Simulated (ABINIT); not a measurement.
# Ag2S (Fm-3m) in ABINIT: notebook

One crystal, Ag2S, is run at these levels: WC, HCTH407; tasks: band structure.

Everything below comes from runs of ABINIT 10.8.3 (patched build). Logs are shortened: lines on timing, memory, paths and dates and some standing lists are left out, and cuts for length are marked. The log counts tension as positive stress, the text compression.

**1. Starting point**

Symmetry: Fm-3m, No. 225, cubic system. The conventional cell has a = 6.248 Å, b = 6.248 Å, c = 6.248 Å, α = 90.00°, β = 90.00°, γ = 90.00°. Ag (site symmetry -43m) has 4 S at 2.71 Å as nearest neighbours. Around S (site symmetry m-3m) lie 8 Ag at 2.71 Å.

The cell is a database's computed one.

**2. Band structure, WC**

Contents of run.abi:

```
# Datasets: ground state, then fixed potential
ndtset 2

# Pseudopotentials
pp_dirpath "./"
pseudos "Ag.GGA_PBE-JTH.xml, S.GGA_PBE-JTH.xml"

# Structure
acell 3*1.0
rprim
     0.0000000000     5.9034817366     5.9034817366
     5.9034817366     0.0000000000     5.9034817366
     5.9034817366     5.9034817366     0.0000000000
ntypat 2
znucl 47 16
natom 3
typat 1 1 2
xcart
     1.5619940000     1.5619940000     1.5619940000
     4.6859820000     4.6859820000     4.6859820000
     0.0000000000     0.0000000000     0.0000000000 Angstrom

# Plane-wave basis
ecut 20.0
pawecutdg 40.0

# Exchange and correlation
ixc 23

# Bands and occupations
occopt 3
tsmear 0.00183747

# SCF cycle
nstep 100

# Output
iomode 3
prtwf 0
prteig 0
prtebands 0
enunit 1
prtden1 1

# Dataset 1
kptopt1 1
ngkpt1 7 7 7
nshiftk1 1
shiftk1 0.0 0.0 0.0
nband1 18
tolvrs1 1.0e-9

# Dataset 2: bands along G-X-W-K-G-L-U-W-L-K
iscf2 -2
getden2 1
nband2 24
nbdbuf2 4
tolwfr2 1.0e-11
kptopt2 -9
ndivsm2 5
prteig2 1
kptbounds2
     0.0000000000     0.0000000000     0.0000000000
     0.5000000000     0.0000000000     0.5000000000
     0.5000000000     0.2500000000     0.7500000000
     0.3750000000     0.3750000000     0.7500000000
     0.0000000000     0.0000000000     0.0000000000
     0.5000000000     0.5000000000     0.5000000000
     0.6250000000     0.2500000000     0.6250000000
     0.5000000000     0.2500000000     0.7500000000
     0.5000000000     0.5000000000     0.5000000000
     0.3750000000     0.3750000000     0.7500000000
```

Potentials or basis: JTH PAW PBE v2.0.

Run with:

```
> abinit run.abi > log 2>&1
```

run.abo:

```text
.Version 10.8.3 of ABINIT
 DATASET    1 : space group Fm -3 m (#225); Bravais cF (face-center cubic)
================================================================================
 Values of the parameters that define the memory need for DATASET  1.
     intxc =       0    ionmov =       0      iscf =      17    lmnmax =      18
     lnmax =       6     mgfft =      36  mpssoang =       3    mqgrid =    3001
     natom =       3  nloc_mem =       2    nspden =       1   nspinor =       1
    nsppol =       1      nsym =      48    n1xccc =       1    ntypat =       2
    occopt =       3   xclevel =       2
       mpw =        1788          nfft =       46656          nkpt =          20
 PAW method is used; the additional fine FFT grid is defined by:
   mgfftf=        48    nfftf =    110592
================================================================================
================================================================================

 DATASET    2 : space group Fm -3 m (#225); Bravais cF (face-center cubic)
================================================================================
 Values of the parameters that define the memory need for DATASET  2.
     intxc =       0    ionmov =       0      iscf =      -2    lmnmax =      18
     lnmax =       6     mgfft =      36  mpssoang =       3    mqgrid =    3001
     natom =       3  nloc_mem =       2    nspden =       1   nspinor =       1
    nsppol =       1      nsym =      48    n1xccc =       1    ntypat =       2
    occopt =       3   xclevel =       2
       mpw =        1803          nfft =       46656          nkpt =          87
 PAW method is used; the additional fine FFT grid is defined by:
   mgfftf=        48    nfftf =    110592
================================================================================
================================================================================

--------------------------------------------------------------------------------
------------- Echo of variables that govern the present computation ------------
--------------------------------------------------------------------------------
 -outvars: echo values of preprocessed input variables --------
            acell      1.0000000000E+00  1.0000000000E+00  1.0000000000E+00 Bohr
              amu      1.07868200E+02  3.20660000E+01
             ecut      2.00000000E+01 Hartree
           enunit           1
           getden1          0
           getden2          1
             iscf1         17
             iscf2         -2
                       outvar_i_n : Printing only first  50 k-points.
              ixc          23
           jdtset        1    2
                       outvar_i_n : Printing only first  50 k-points.
           kptopt1          1
           kptopt2         -9
         kptrlatt        7    0    0      0    7    0      0    0    7
          kptrlen1     5.84414876E+01
          kptrlen2     3.00000000E+01
            natom           3
            nband1         18
            nband2         24
           nbdbuf1          0
           nbdbuf2          4
           ndtset           2
           ndivsm1          0
           ndivsm2          5
            ngfft          36      36      36
          ngfftdg          48      48      48
             nkpt1         20
             nkpt2         87
            nstep         100
             nsym          48
           ntypat           2
           occopt           3
        pawecutdg      4.00000000E+01 Hartree
         pawxcdev           0
[... 279 lines left out ...]
  2.26E-12  2.57E-12  3.02E-12  1.49E-12  5.55E-12  5.56E-12  3.68E-12  4.61E-12
  6.51E-12  6.78E-12  7.74E-12  6.73E-12  8.60E-12  6.80E-12  7.20E-12  5.94E-12
 -3.6810E-01 -8.7160E-02 -8.7160E-02 -8.7160E-02 -5.3512E-02 -5.3512E-02
  4.1096E-03  4.1096E-03  4.1096E-03  2.4057E-02  2.4057E-02  6.7886E-02
  1.1650E-01  1.1650E-01  1.1650E-01  2.7739E-01  2.7739E-01  2.7739E-01
  4.1738E-01  4.9814E-01  4.9814E-01  4.9877E-01  4.9877E-01  4.9877E-01
 Non-SCF case, kpt    2 (  0.03571  0.00000  0.03571), residuals and eigenvalues=
  2.07E-12  1.83E-12  5.55E-12  7.46E-12  1.69E-12  3.05E-12  2.21E-12  2.10E-12
  2.91E-12  8.38E-12  1.96E-12  8.36E-12  3.63E-12  2.22E-12  2.53E-12  4.11E-12
[... 671 lines left out ...]
  3.83E-12  6.97E-12  1.21E-12  7.62E-12  4.72E-12  3.01E-12  6.01E-12  9.83E-12
  3.90E-12  2.43E-12  3.22E-12  4.60E-12  5.09E-10  3.84E-09  1.03E-07  1.18E-07
 -3.5083E-01 -8.7579E-02 -6.4573E-02 -5.9046E-02 -3.6338E-02 -3.5630E-02
 -1.5901E-02 -1.0599E-02 -9.8725E-03 -2.0588E-03 -2.0383E-03 -4.1397E-04
  4.5516E-02  6.4975E-02  2.0875E-01  2.7758E-01  2.9440E-01  3.6757E-01
  3.7618E-01  4.6055E-01  5.2695E-01  5.5461E-01  5.7900E-01  5.9121E-01
 Non-SCF case, kpt   87 (  0.37500  0.37500  0.75000), residuals and eigenvalues=
  2.84E-12  2.21E-12  2.94E-12  6.65E-12  1.25E-12  1.08E-12  2.62E-12  1.83E-12
  3.14E-12  2.83E-12  4.91E-12  4.11E-12  1.83E-12  1.75E-12  1.58E-12  6.50E-12
  5.95E-12  5.06E-12  3.74E-12  9.44E-12  5.68E-10  8.57E-09  1.05E-06  1.82E-07
 -3.5057E-01 -9.0325E-02 -6.2622E-02 -5.7313E-02 -3.8000E-02 -3.6384E-02
 -1.3802E-02 -1.2291E-02 -1.0604E-02 -3.3270E-04  4.0989E-04  9.1487E-04
  4.4063E-02  6.0945E-02  2.0935E-01  2.7099E-01  2.9901E-01  3.6626E-01
  3.8078E-01  4.6583E-01  5.2463E-01  5.4455E-01  5.7872E-01  6.0073E-01

--- !ResultsGS
iteration_state: {dtset: 2, }
comment   : Summary of ground state results
lattice_vectors:
- [  0.0000000,   5.9034817,   5.9034817, ]
- [  5.9034817,   0.0000000,   5.9034817, ]
- [  5.9034817,   5.9034817,   0.0000000, ]
lattice_lengths: [   8.34878,    8.34878,    8.34878, ]
lattice_angles: [ 60.000,  60.000,  60.000, ] # degrees, (23, 13, 12)
lattice_volume:   4.1148562E+02
convergence: {deltae:  0.000E+00, res2:  0.000E+00, residm:  9.980E-12, diffor:  0.000E+00, }
etotal    :  -8.68096562E+01
entropy   :   0.00000000E+00
fermie    :   1.17957966E-01
cartesian_stress_tensor: null
pressure_GPa: null
xred      :
- [  2.5000E-01,   2.5000E-01,   2.5000E-01, Ag]
- [  7.5000E-01,   7.5000E-01,   7.5000E-01, Ag]
- [  0.0000E+00,   0.0000E+00,   0.0000E+00,  S]
cartesian_forces: null
force_length_stats: {min: null, max: null, mean: null, }
...

 Integrated electronic density in atomic spheres:
 ------------------------------------------------
 Atom  Sphere_radius  Integrated_density
    1        2.51516          9.71474908
    2        2.51516          9.71474908
    3        1.90380          3.48743313

================================================================================

 ----iterations are completed or convergence reached----

 Mean square residual over all n,k,spin=   42.179E-13; max=  99.797E-13
 reduced coordinates (array xred) for    3 atoms
       0.250000000000      0.250000000000      0.250000000000
       0.750000000000      0.750000000000      0.750000000000
       0.000000000000      0.000000000000      0.000000000000

 cartesian coordinates (angstrom) at end:
    1      1.56199399893572     1.56199399893572     1.56199399893572
    2      4.68598199680715     4.68598199680715     4.68598199680715
    3      0.00000000000000     0.00000000000000     0.00000000000000
 length scales=  1.000000000000  1.000000000000  1.000000000000 bohr
              =  0.529177210544  0.529177210544  0.529177210544 angstroms
 Eigenvalues (   eV  ) for nkpt=  87  k points:
 kpt#   1, nband= 24, wtk=  1.00000, kpt=  0.0000  0.0000  0.0000 (reduced coord)
 -10.01649   -2.37174   -2.37174   -2.37174   -1.45614   -1.45614    0.11183    0.11183
   0.11183    0.65462    0.65462    1.84727    3.17008    3.17008    3.17008    7.54816
   7.54816    7.54816   11.35740   13.55515   13.55515   13.57210   13.57210   13.57210
 kpt#   2, nband= 24, wtk=  1.00000, kpt=  0.0357  0.0000  0.0357 (reduced coord)
 -10.01056   -2.38322   -2.36166   -2.36166   -1.45336   -1.44447    0.10090    0.10090
   0.11254    0.62972    0.65423    1.83244    3.14656    3.14656    3.20639    7.49203
   7.57544    7.57544   11.48024   12.89855   13.54966   13.62159   13.62159   14.11359
 kpt#   3, nband= 24, wtk=  1.00000, kpt=  0.0714  0.0000  0.0714 (reduced coord)
  -9.99306   -2.41600   -2.33162   -2.33162   -1.44512   -1.41033    0.06914    0.06914
   0.11450    0.55699    0.65308    1.79019    3.07699    3.07699    3.31145    7.34478
   7.65705    7.65705   11.82567   12.21511   13.53371   13.76823   13.76823   14.46132
 kpt#   4, nband= 24, wtk=  1.00000, kpt=  0.1071  0.0000  0.1071 (reduced coord)
  -9.96478   -2.46562   -2.28219   -2.28219   -1.43184   -1.35601    0.01934    0.01934
   0.11690    0.44235    0.65122    1.72559    2.96417    2.96417    3.47548    7.14939
   7.79193    7.79193   11.55889   12.34473   13.50701   14.00678   14.00678   14.66988
 kpt#   5, nband= 24, wtk=  1.00000, kpt=  0.1429  0.0000  0.1429 (reduced coord)
[... 317 lines left out ...]
  -0.20385   -0.13354   -0.09550   -0.02129    1.46090    2.05269    5.43082    7.67439
   7.91280    9.77978   10.58361   12.58260   13.97936   15.02404   15.38722   15.99534
 kpt#  85, nband= 24, wtk=  1.00000, kpt=  0.4028  0.4028  0.6944 (reduced coord)
  -9.55862   -2.31034   -1.80878   -1.66004   -0.93823   -0.93309   -0.53495   -0.31768
  -0.21917   -0.09981   -0.05149   -0.04365    1.32395    1.90225    5.60033    7.66128
   7.90009   10.03214   10.22309   12.50759   14.24325   15.29366   15.55876   15.87876
 kpt#  86, nband= 24, wtk=  1.00000, kpt=  0.3889  0.3889  0.7222 (reduced coord)
  -9.54651   -2.38314   -1.75712   -1.60671   -0.98881   -0.96954   -0.43270   -0.28841
  -0.26865   -0.05602   -0.05546   -0.01126    1.23855    1.76805    5.68033    7.55334
   8.01098   10.00221   10.23641   12.53228   14.33916   15.09165   15.75550   16.08768
 kpt#  87, nband= 24, wtk=  1.00000, kpt=  0.3750  0.3750  0.7500 (reduced coord)
  -9.53939   -2.45788   -1.70403   -1.55956   -1.03402   -0.99007   -0.37557   -0.33445
  -0.28855   -0.00905    0.01115    0.02489    1.19902    1.65839    5.69678    7.37397
   8.13642    9.96640   10.36151   12.67593   14.27593   14.81801   15.74785   16.34675

== END DATASET(S) ==============================================================
================================================================================

 -outvars: echo values of variables after computation  --------
            acell      1.0000000000E+00  1.0000000000E+00  1.0000000000E+00 Bohr
           etotal1    -8.6809656184E+01
            fcart1    -1.7104176886E-29  2.2805569182E-29 -4.3710674265E-29
                       1.9954873034E-29 -3.1357657625E-29  5.6063690905E-29
                      -2.8506961477E-30  8.5520884432E-30 -1.2353016640E-29
            rprim      0.0000000000E+00  5.9034817366E+00  5.9034817366E+00
                       5.9034817366E+00  0.0000000000E+00  5.9034817366E+00
                       5.9034817366E+00  5.9034817366E+00  0.0000000000E+00
           strten1     1.6271472792E-04  1.6271472792E-04  1.6271472792E-04
                       0.0000000000E+00  0.0000000000E+00  0.0000000000E+00
           xangst      1.5619939989E+00  1.5619939989E+00  1.5619939989E+00
                       4.6859819968E+00  4.6859819968E+00  4.6859819968E+00
                       0.0000000000E+00  0.0000000000E+00  0.0000000000E+00
             xred      2.5000000000E-01  2.5000000000E-01  2.5000000000E-01
                       7.5000000000E-01  7.5000000000E-01  7.5000000000E-01
                       0.0000000000E+00  0.0000000000E+00  0.0000000000E+00
 Calculation completed.
```

It took 82 s on 1 thread of Arm Neoverse V1, shared host; peak memory 0.17 GiB.

Results:

- Free energy: -2362.2111 eV
- Pressure: -4.8 GPa
- Band gap on the k mesh: none (metal or under the smearing width)
- Valence electrons inside the program's atomic spheres: Ag 9.71; S 3.49

Levels at the corners of the path, in eV from the Fermi level:
| point | band 10 | band 11 | band 12 | band 13 | band 14 | band 15 | band 16 | band 17 | band 18 | band 19 |
| --- | --- | --- | --- | --- | --- | --- | --- | --- | --- | --- |
| Γ | -2.56 | -2.56 | -1.36 | -0.04 | -0.04 | -0.04 | 4.34 | 4.34 | 4.34 | 8.15 |
| X | -3.02 | -2.59 | -2.26 | -2.26 | -2.08 | 2.19 | 2.75 | 5.47 | 7.93 | 7.93 |
| W | -3.31 | -3.24 | -3.16 | -2.03 | -2.03 | 4.30 | 4.30 | 4.33 | 4.57 | 9.06 |
| K | -3.22 | -3.20 | -3.18 | -2.01 | -1.55 | 2.49 | 4.16 | 4.93 | 6.76 | 7.15 |
| Γ | -2.56 | -2.56 | -1.36 | -0.04 | -0.04 | -0.04 | 4.34 | 4.34 | 4.34 | 8.15 |
| L | -3.62 | -3.62 | -3.24 | -0.51 | -0.51 | 0.55 | 4.80 | 5.52 | 5.52 | 8.08 |
| U | -3.22 | -3.20 | -3.18 | -2.01 | -1.55 | 2.49 | 4.16 | 4.93 | 6.76 | 7.15 |
| W | -3.31 | -3.24 | -3.16 | -2.03 | -2.03 | 4.30 | 4.30 | 4.33 | 4.57 | 9.06 |
| L | -3.62 | -3.62 | -3.24 | -0.51 | -0.51 | 0.55 | 4.80 | 5.52 | 5.52 | 8.08 |
| K | -3.22 | -3.20 | -3.18 | -2.01 | -1.55 | 2.49 | 4.16 | 4.93 | 6.76 | 7.15 |

Caveat: the PAW data sets were made with another functional, which shifts forces and pressure a little.

**3. Band structure, HCTH407**

Contents of run.abi:

```
ndtset 2

pp_dirpath "./"
pseudos "Ag.GGA_PBE-JTH.xml, S.GGA_PBE-JTH.xml"

acell 4.4179861983 4.4179861983 4.4179861983 Angstrom
rprim
     0.0000000000     0.7071067812     0.7071067812
     0.7071067812     0.0000000000     0.7071067812
     0.7071067812     0.7071067812     0.0000000000
ntypat 2
znucl 47 16
natom 3
typat 1 1 2
xred
     0.2500000000     0.2500000000     0.2500000000
     0.7500000000     0.7500000000     0.7500000000
     0.0000000000     0.0000000000     0.0000000000

ecut 20.0
pawecutdg 40.0

ixc 27

occopt 3
tsmear 0.00183747

nstep 100

iomode 3
prtwf 0
prteig 0
prtebands 0
prtden1 1

kptopt1 1
ngkpt1 7 7 7
nshiftk1 1
shiftk1 0.0 0.0 0.0
nband1 18
tolvrs1 1.0e-9

iscf2 -2
getden2 1
nband2 24
nbdbuf2 4
tolwfr2 1.0e-11
kptopt2 -9
ndivsm2 8
prteig2 1
prtvol2 -3
kptbounds2
     0.0000000000     0.0000000000     0.0000000000
     0.5000000000     0.0000000000     0.5000000000
     0.5000000000     0.2500000000     0.7500000000
     0.3750000000     0.3750000000     0.7500000000
     0.0000000000     0.0000000000     0.0000000000
     0.5000000000     0.5000000000     0.5000000000
     0.6250000000     0.2500000000     0.6250000000
     0.5000000000     0.2500000000     0.7500000000
     0.5000000000     0.5000000000     0.5000000000
     0.3750000000     0.3750000000     0.7500000000
```

Potentials or basis: JTH PAW PBE v2.0.

Run with:

```
> abinit run.abi > log 2>&1
```

run.abo:

```text
.Version 10.8.3 of ABINIT
 DATASET    1 : space group Fm -3 m (#225); Bravais cF (face-center cubic)
================================================================================
 Values of the parameters that define the memory need for DATASET  1.
     intxc =       0    ionmov =       0      iscf =       7    lmnmax =      18
     lnmax =       6     mgfft =      36  mpssoang =       3    mqgrid =    3001
     natom =       3  nloc_mem =       2    nspden =       1   nspinor =       1
    nsppol =       1      nsym =      48    n1xccc =       1    ntypat =       2
    occopt =       3   xclevel =       2
       mpw =        1788          nfft =       46656          nkpt =          20
 PAW method is used; the additional fine FFT grid is defined by:
   mgfftf=        48    nfftf =    110592
================================================================================
================================================================================

 DATASET    2 : space group Fm -3 m (#225); Bravais cF (face-center cubic)
================================================================================
 Values of the parameters that define the memory need for DATASET  2.
     intxc =       0    ionmov =       0      iscf =      -2    lmnmax =      18
     lnmax =       6     mgfft =      36  mpssoang =       3    mqgrid =    3001
     natom =       3  nloc_mem =       2    nspden =       1   nspinor =       1
    nsppol =       1      nsym =      48    n1xccc =       1    ntypat =       2
[... 2033 lines left out ...]
 kpt# 137, nband= 24, wtk=  1.00000, kpt=  0.3929  0.3929  0.7143 (reduced coord)
  -0.34797   -0.08148   -0.06316   -0.06104   -0.04212   -0.04046   -0.02134   -0.01902
  -0.01116   -0.01023   -0.00998   -0.00901    0.04000    0.06354    0.22332    0.29278
   0.30157    0.38601    0.38790    0.46966    0.53895    0.56827    0.59109    0.61165
 kpt# 138, nband= 24, wtk=  1.00000, kpt=  0.3839  0.3839  0.7321 (reduced coord)
  -0.34776   -0.08304   -0.06239   -0.05987   -0.04321   -0.04106   -0.02038   -0.01881
  -0.01288   -0.00917   -0.00885   -0.00658    0.03822    0.06072    0.22459    0.28873
   0.30443    0.38344    0.39191    0.47155    0.53860    0.56253    0.58981    0.62453
 kpt# 139, nband= 24, wtk=  1.00000, kpt=  0.3750  0.3750  0.7500 (reduced coord)
  -0.34763   -0.08463   -0.06155   -0.05882   -0.04420   -0.04142   -0.02022   -0.01896
  -0.01495   -0.00841   -0.00722   -0.00325    0.03728    0.05830    0.22497    0.28393
   0.30712    0.38358    0.39456    0.47534    0.53611    0.55591    0.59040    0.63085

== END DATASET(S) ==============================================================
================================================================================

 -outvars: echo values of variables after computation  --------
            acell      8.3487839428E+00  8.3487839428E+00  8.3487839428E+00 Bohr
           etotal1    -8.7609692219E+01
            fcart1     5.7774108553E-28  3.0407425554E-29 -6.3855593664E-28
                      -6.0814851109E-29 -6.0814851109E-29  1.8244455333E-28
                      -5.1692623443E-28  3.0407425554E-29  4.5611138332E-28
            rprim      0.0000000000E+00  7.0710678120E-01  7.0710678120E-01
                       7.0710678120E-01  0.0000000000E+00  7.0710678120E-01
                       7.0710678120E-01  7.0710678120E-01  0.0000000000E+00
           strten1    -1.2753131554E-04 -1.2753131554E-04 -1.2753131554E-04
                       0.0000000000E+00  0.0000000000E+00  0.0000000000E+00
           xangst      1.5619940000E+00  1.5619940000E+00  1.5619940000E+00
                       4.6859820001E+00  4.6859820001E+00  4.6859820001E+00
                       0.0000000000E+00  0.0000000000E+00  0.0000000000E+00
             xred      2.5000000000E-01  2.5000000000E-01  2.5000000000E-01
                       7.5000000000E-01  7.5000000000E-01  7.5000000000E-01
                       0.0000000000E+00  0.0000000000E+00  0.0000000000E+00
 Calculation completed.
```

Wall time 2.1 min (1 thread of Arm Neoverse V1, shared host); peak memory 0.21 GiB.

Results:

```yaml
Free_energy: -2383.9812 eV
Pressure: 3.8 GPa
Band_gap_on_the_k_mesh: none (metal or under the smearing width)
Valence_electrons_inside_the_program's_atomic_spheres: Ag 9.78; S 3.57
```

Levels at the corners of the path, in eV from the Fermi level:
```tsv
point	band 12	band 13	band 14	band 15	band 16	band 17
Γ	-0.76	-0.07	-0.07	-0.07	4.83	4.83
X	-2.20	-2.17	-2.17	2.84	3.08	5.79
W	-2.86	-2.12	-2.12	4.60	4.60	4.87
K	-3.22	-2.11	-1.54	2.99	4.60	5.23
Γ	-0.76	-0.07	-0.07	-0.07	4.83	4.83
L	-3.38	-0.56	-0.56	1.03	5.29	5.97
U	-3.22	-2.11	-1.54	2.99	4.60	5.23
W	-2.86	-2.12	-2.12	4.60	4.60	4.87
L	-3.38	-0.56	-0.56	1.03	5.29	5.97
K	-3.22	-2.11	-1.54	2.99	4.60	5.23
```

Caveat: the PAW data sets were made with another functional, which shifts forces and pressure a little.
